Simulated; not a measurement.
# Relativity in ZrRu

```
CELL_PARAMETERS angstrom
3.25000 0.00000 0.00000
0.00000 3.25000 0.00000
0.00000 0.00000 3.25000
ATOMIC_POSITIONS crystal
Zr 0.50000 0.50000 0.50000
Ru 0.00000 0.00000 0.00000
```

Atom numbers follow the list: Zr1, Ru2.

The conventional cell has a = 3.250 Å, b = 3.250 Å, c = 3.250 Å, α = 90.00°, β = 90.00°, γ = 90.00°. Zr (atom 1) is surrounded by 8 Ru at 2.81 Å. Ru (atom 2) is surrounded by 8 Zr at 2.81 Å.

The cell is COD entry 1539013, as deposited and not checked against the literature; nothing was relaxed.

One fixed cell is solved with PBE by LAPW (all electrons) under different relativistic treatments. Pressure is positive in compression.

Sampling and basis: a Γ-centred 13×13×13 k mesh, Fermi–Dirac smearing of 0.08 eV, basis error target 0.25 meV/atom, no spin polarisation.

```csv
setting,P (GPa),"lowest level at Γ above −25 eV, from the valence-band top or, without a gap, the Fermi level (eV)"
scalar-relativistic,3.53,-6.75
non-relativistic,?,?
with spin–orbit coupling,3.59,-6.75
```

Q: Fill in "lowest level at Γ above −25 eV, from the valence-band top or, without a gap, the Fermi level (eV)" for the row "non-relativistic".

A: -5.97.

Q: Fill in "P (GPa)" for the row "non-relativistic".

A: 6.20.

Time and hardware: 3 timed runs behind this (inputs of 2 atoms) took 40 s to 7.1 min of wall time each, on one thread of Arm Neoverse V1 or Intel Xeon Platinum 8488C (Sapphire Rapids). Launch command: `dft run input.yaml --threads 1 --pin off --max-ram 2048MiB --backend cpu --events-out ev --progress --plain --runs-dir out`. The hosts were shared, and the program was a development build.
